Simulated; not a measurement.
# LiPt under changes of volume

One of the cells (13.618 Å³/atom); the others are scaled copies at fixed shape and fractional positions:

```
Pt Li
1.0
     2.72800    0.00000    0.00000
    -1.36400    2.36252    0.00000
     0.00000    0.00000    4.22600
Pt Li
1 1
Direct
  0.66667 0.33333 0.00000
  0.00000 0.00000 0.50000
```

* Program: an electronic-structure code
* Functional: PBE
* Potentials or basis: built-in PAW
* Cutoff: 420 eV (not typed: the program's choice for these potentials)
* k mesh: 11 × 11 × 6
* Occupations: fermi-dirac, width 0.05 eV
* Spin: no spin polarisation

| volume (Å³/atom) | energy over the lowest point (meV/atom) | pressure (GPa) |
| --- | --- | --- |
| 12.801 | 51.06 | 14.3 |
| 13.073 | 29.97 | 10.5 |
| 13.346 | 14.95 | 7.1 |
| 13.618 | 5.33 | 4.1 |
| 13.891 | 0.52 | 1.4 |
| 14.163 | 0.00 | -0.9 |
| 14.435 | ? | ? |

What does the run at 14.435 Å³/atom give?

Energy over the lowest point 3.29 meV/atom; pressure -3.0 GPa.

Worked out: A Birch-Murnaghan fit of order 3 (a polynomial in V^(-2/3)) to the other rows has its minimum at 14.06 Å³/atom with B0 = V·E''(V) = 120 GPa and B' = 5.0 at fixed shape and positions, which overstates the stiffness. It gives 3.26 meV/atom at 14.435 Å³/atom, against the run's 3.29, and -dE/dV = -3.0 GPa, against -3.0.

Energies are extrapolated to zero smearing.

Timing: 7 timed runs behind this (PBE single point; inputs of 2 atoms) took 2 to 3 s of wall time each (median 2.2 s), on 2 threads of AMD EPYC (Zen 3). Launch command: `dft run input.yaml --threads 2 --pin off --max-ram 5632MiB --backend cpu --events-out ev --progress --plain --runs-dir out`. The hosts were shared, and the program was a development build.
